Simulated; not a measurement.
**La2MgTiO6: properties at the relaxed cell**

One table from this session's results is given with a row withheld; the runs are named, their logs left out.

Computed with an electronic-structure code (DFT PBE, scalar-relativistic, plane waves, PAW, unless a step's input says otherwise).

## The system as given

It takes space group P2_1/c (No. 14, monoclinic). Conventional cell: a = 5.583 Å, b = 5.654 Å, c = 9.682 Å, α = 90.00°, β = 125.11°, γ = 90.00°. Around La (site symmetry 1) lie 8 O at 2.40 to 2.81 Å. Around Mg (site symmetry -1) lie 6 O at 2.09 to 2.10 Å. Around Ti (site symmetry -1) lie 6 O at 1.97 to 1.99 Å. O (site symmetry 1) has 1 Ti at 1.97 Å and 1 Mg at 2.10 Å and 3 La at 2.44 to 2.80 Å as nearest neighbours. O (site symmetry 1) is surrounded by 1 Ti at 1.99 Å and 1 Mg at 2.10 Å and 2 La at 2.44 to 2.66 Å. O (site symmetry 1) has 1 Ti at 1.98 Å and 1 Mg at 2.09 Å and 2 La at 2.40 to 2.53 Å as nearest neighbours.

Coordinates:

```cif
data_structure
_symmetry_space_group_name_H-M 'P 1'
_symmetry_Int_Tables_number 1
_cell_length_a 5.5827
_cell_length_b 5.6543
_cell_length_c 9.6822
_cell_angle_alpha 90.000
_cell_angle_beta 125.112
_cell_angle_gamma 90.000
_cell_volume 250.02
loop_
_atom_site_label
_atom_site_type_symbol
_atom_site_fract_x
_atom_site_fract_y
_atom_site_fract_z
_atom_site_occupancy
La1 La 0.74241 0.03885 0.75064 1
La2 La 0.25759 0.53885 0.74936 1
La3 La 0.25759 0.96115 0.24936 1
La4 La 0.74241 0.46115 0.25064 1
Mg1 Mg 0.00000 0.00000 0.50000 1
Mg2 Mg 0.00000 0.50000 0.00000 1
Ti1 Ti 0.50000 0.50000 0.50000 1
Ti2 Ti 0.50000 0.00000 0.00000 1
O1 O 0.26198 0.29651 0.54255 1
O2 O 0.73802 0.79651 0.95745 1
O3 O 0.73802 0.70349 0.45745 1
O4 O 0.26198 0.20349 0.04255 1
O5 O 0.34218 0.78203 0.54520 1
O6 O 0.65782 0.28203 0.95480 1
O7 O 0.65782 0.21797 0.45480 1
O8 O 0.34218 0.71797 0.04520 1
O9 O 0.82476 0.47801 0.74235 1
O10 O 0.17524 0.97801 0.75765 1
O11 O 0.17524 0.52199 0.25765 1
O12 O 0.82476 0.02199 0.24235 1
```

This cell was relaxed beforehand with the same method: volume 12.50 Å³/atom, gap on the mesh 3.22 eV.

The first run:

input.yaml

```yaml
crystal:
  lattice:
    - [5.5263516144, 0.0, 0.0028538628]
    - [0.0, 5.5971967675, 0.0]
    - [-5.5167395909, 0.0, 7.8374307321]
  atoms:
    - { symbol: La, position: [0.7424077456, 0.0388535753, 0.7506423891] }
    - { symbol: La, position: [0.2575922544, 0.5388535753, 0.7493576109] }
    - { symbol: La, position: [0.2575922544, 0.9611464247, 0.2493576109] }
    - { symbol: La, position: [0.7424077456, 0.4611464247, 0.2506423891] }
    - { symbol: Mg, position: [0.0, 0.0, 0.5] }
    - { symbol: Mg, position: [0.0, 0.5, 0.0] }
    - { symbol: Ti, position: [0.5, 0.5, 0.5] }
    - { symbol: Ti, position: [0.5, 0.0, 0.0] }
    - { symbol: O, position: [0.2619757578, 0.2965062279, 0.5425503538] }
    - { symbol: O, position: [0.7380242422, 0.7965062279, 0.9574496462] }
    - { symbol: O, position: [0.7380242422, 0.7034937721, 0.4574496462] }
    - { symbol: O, position: [0.2619757578, 0.2034937721, 0.0425503538] }
    - { symbol: O, position: [0.342182444, 0.7820285501, 0.5452016564] }
    - { symbol: O, position: [0.657817556, 0.2820285501, 0.9547983436] }
    - { symbol: O, position: [0.657817556, 0.2179714499, 0.4547983436] }
    - { symbol: O, position: [0.342182444, 0.7179714499, 0.0452016564] }
    - { symbol: O, position: [0.8247589932, 0.4780103591, 0.7423493375] }
    - { symbol: O, position: [0.1752410068, 0.9780103591, 0.7576506625] }
    - { symbol: O, position: [0.1752410068, 0.5219896409, 0.2576506625] }
    - { symbol: O, position: [0.8247589932, 0.0219896409, 0.2423493375] }
basis:
  ecutwfc: 420
kpoints:
  mp_grid: { grid: [6, 4, 4] }
hamiltonian:
  xc: pbe
scf:
  occupations: { method: gaussian, width: 0.02 }
output:
  forces: true
  stress: true
  eigenvalues: true
relax:
  adjacent_minimum: "off"
  f_tol: 0.01
  max_steps: 30
  cell: { stress_tol: 0.1, fix: [volume] }
```

Command:

```console
$ dft run input.yaml --threads 8 --pin off --max-ram 22528MiB --backend cpu --events-out ev --progress --plain --runs-dir out
```

Steps of the session up to this table: Volume × 0.97; The cell scaled to 1.03 of its volume; The cell scaled to 0.94 of its volume; Volume × 1.06; The cell scaled to 0.91 of its volume; Point at V/V0 = 1.10; The cell scaled to 0.88 of its volume.

One table of the session follows, with a row left open; its other results are not shown here.

It belongs to the step «Energy against volume». 

| volume (Å³/atom) | energy above the lowest point (meV/atom) | pressure (GPa) | gap on the mesh (eV) |
| --- | --- | --- | --- |
| 11.001 | 100.5 | 24.09 | 3.33 |
| 11.376 | 53.2 | 16.50 | 3.31 |
| 11.751 | ? | ? | ? |
| 12.126 | 5.3 | 4.63 | 3.25 |
| 12.501 | 0.0 | 0.01 | 3.22 |
| 12.876 | 4.7 | -3.92 | 3.19 |
| 13.251 | 17.9 | -7.26 | 3.16 |
| 13.751 | 46.5 | -10.94 | 3.11 |

Q: Estimate the row for volume (Å³/atom) = 11.751 from the others.

Worked estimate for «energy above the lowest point (meV/atom)». A straight line through the neighbours (11.376, 53.2) and (12.126, 5.3) gives 53.2 + (5.3 − 53.2) × (11.751 − 11.376) / (12.126 − 11.376) = 29.2; a parabola fitted to 4 rows on both sides gives 22.3.

As computed: energy above the lowest point (meV/atom): 22.3; pressure (GPa): 10.09; gap on the mesh (eV): 3.28. In «energy above the lowest point (meV/atom)» the line misses by +6.9 and the parabola by 0.0.

Wall times with 20 atoms in the input, where recorded: PBE fixed-volume relaxation (7 runs), 65 to 95 s each; PBE cell relaxation, 79 s. They ran on 8 threads of Intel Xeon Platinum 8259CL (Skylake/Cascade Lake). The times give a sense of scale, and aren't a controlled comparison. The hosts were shared, so the times are rough. The program was a development build.
